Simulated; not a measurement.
TiAs:

```
CELL_PARAMETERS angstrom
3.68019 0.00000 0.00000
-1.84009 3.18714 0.00000
0.00000 0.00000 6.02367
ATOMIC_POSITIONS crystal
As 0.33333 0.66667 0.25000
As 0.66667 0.33333 0.75000
Ti 0.00000 0.00000 0.00000
Ti 0.00000 0.00000 0.50000
```

The cell is a database's computed one.

| Item | Value |
| --- | --- |
| Program | unnamed code |
| Task | relaxation of cell and atoms |
| Functional | revPBE |
| Dispersion | D3(BJ) |
| Potentials or basis | built-in PAW |
| Cutoff | 420 eV (not typed: the program's choice for these potentials) |
| k mesh | 8 × 8 × 5 |
| Occupations | fermi-dirac, width 0.05 eV |
| Spin | no spin polarisation |

At the start: volume 17.66 Å³/atom.

Where does the relaxation end?

It ends after 5 steps and the volume is 16.59 Å³/atom (-6.1 %); space group P6_3/mmc (No. 194, to 0.05 Å).

The path:
| step | energy change (eV) | largest force (eV/Å) | volume (Å³) |
| --- | --- | --- | --- |
| 1 | 0.0000 | 0.0000 | 70.65 |
| 2 | -0.0934 | 0.0000 | 65.32 |
| 3 | -0.1070 | 0.0000 | 66.46 |
| 4 | -0.1072 | 0.0000 | 66.35 |
| 5 | -0.1063 | 0.0000 | 66.35 |

Final structure:
```cif
data_structure
_symmetry_space_group_name_H-M 'P 1'
_symmetry_Int_Tables_number 1
_cell_length_a 3.5428
_cell_length_b 3.5428
_cell_length_c 6.1042
_cell_angle_alpha 90.000
_cell_angle_beta 90.000
_cell_angle_gamma 120.000
_cell_volume 66.35
loop_
_atom_site_label
_atom_site_type_symbol
_atom_site_fract_x
_atom_site_fract_y
_atom_site_fract_z
_atom_site_occupancy
As1 As 0.33333 0.66667 0.25000 1
As2 As 0.66667 0.33333 0.75000 1
Ti1 Ti 0.00000 0.00000 0.00000 1
Ti2 Ti 0.00000 0.00000 0.50000 1
```

Caveat: the plane-wave basis is chosen anew once the cell has moved, so the energies of steps on either side of that aren't comparable; pairwise dispersion overbinds metals, which lowers pressure and volume; the PAW data sets come from PBE, with cores solved anew for the run's functional, which leaves a small shift of forces and pressure.

Timing: a run of the revPBE+D3(BJ) cell relaxation behind this (4 atoms in its input) took 13 s on one thread of Intel Xeon at 2.3 GHz, with a peak memory of 0.41 GiB. The command was `dft run input.yaml --threads 1 --pin off --max-ram 3584MiB --backend cpu --events-out ev --progress --plain --runs-dir out`. The host was shared with other jobs. The program was a development build.
